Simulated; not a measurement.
**KH₂N, a database entry at a rescaled volume**

```xyz
8
Lattice="4.6109 0.0000 0.0000 0.0000 3.9252 0.0000 -0.6323 0.0000 6.2247" Properties=species:S:1:pos:R:3 pbc="T T T"
H     0.7807    0.1570    5.4778
H     3.1979    2.1196    0.7470
H     3.1979    3.7682    0.7470
H     0.7807    1.8056    5.4778
K     0.8648    0.9813    1.8363
K     3.1138    2.9439    4.3884
N     0.8406    0.9813    4.8428
N     3.1380    2.9439    1.3819
```

Level: PBE, no spin polarisation; 420 eV; 6×7×4 Γ-centred mesh; fermi-dirac occupations (width 0.1 eV); the program, fixed geometry.

**Forces.** The largest is on H1 (and as large on other atoms): 0.58 eV/Å, components (0.10, 0.56, -0.10). It makes 29° with the line to a nearest neighbour, N7 at 1.04 Å, pointing towards it.
**Band edges.** Within 0.7 eV of the edges, the states project mainly on N p (92 %) below the gap and on K s (58 %) and N s (21 %) above it.
**Charges.** Bader charges in e: K +0.81, H +0.25, N -1.32. In the mean K gives up most and N takes most.
**Electronic structure.** The gap is 1.93 eV, direct at the points sampled.
**Formation energy.** -0.33 eV an atom against the elements' usual phases (free molecules for gases, crystals otherwise, with no correction for O₂ or N₂), so it is bound against them; other compounds may still compete. Relaxing would lower it.

Origin: a database entry at a rescaled volume.

Timing: the run behind this (8 atoms in its input) needed 80 s on one thread (processor not recorded). The program was a development build.
